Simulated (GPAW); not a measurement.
The system is PtSe2 (Sudovikovite).

```
Pt Se
1.0
     3.72400    0.00000    0.00000
    -1.86200    3.22508    0.00000
     0.00000    0.00000    5.06200
Pt Se
1 2
Cartesian
  0.0000 0.0000 0.0000
  1.8620 1.0750 3.7965
  0.0000 2.1501 1.2655
```

```yaml
Program: GPAW 26.7.0
Task: relaxation of cell and atoms
Functional: PBEsol
Potentials_or_basis: PAW data sets generated in the run's folder for this functional
Cutoff: 600 eV
Basis: pw
k_mesh: 7 × 7 × 5
Occupations: fermi-dirac, width 0.05 eV
Spin: no spin polarisation
```

At the start: pressure 2.1 GPa; volume 20.27 Å³/atom.

Where does the relaxation end?

Over 12 steps the energy falls by 7.8 meV/atom and the volume is 19.83 Å³/atom (-2.2 %); space group P-3m1 (No. 164, to 0.05 Å).

The path:
```tsv
step	energy change (eV)	largest force (eV/Å)	pressure (GPa)	volume (Å³)
1	0.0000	0.3793	2.15	60.80
2	-0.0064	0.2681	1.25	61.03
3	-0.0120	0.0556	-0.44	61.45
4	-0.0125	0.0385	-0.54	61.44
5	-0.0162	0.0774	-1.06	61.03
6	-0.0192	0.1406	-1.01	60.36
7	-0.0213	0.1285	-0.41	59.69
8	-0.0221	0.0640	0.15	59.44
9	-0.0224	0.0250	0.34	59.42
10	-0.0228	0.0052	0.42	59.43
11	-0.0232	0.0283	0.34	59.45
12	-0.0234	0.0189	0.14	59.48
```

Final structure:
```
Pt Se
1.0
     3.75555    0.00000    0.00000
    -1.87777    3.25240    0.00000
     0.00000    0.00000    4.86988
Pt Se
1 2
Direct
  0.00000 0.00000 0.00000
  0.66667 0.33333 0.73865
  0.33333 0.66667 0.26135
```

Caveat: the real-space grid changes only in steps as the cell moves.

Timing: the PBEsol cell relaxation behind this (3 atoms in its input) took 5.3 min of wall time on one thread of Arm Neoverse V2. The host was shared with other jobs.
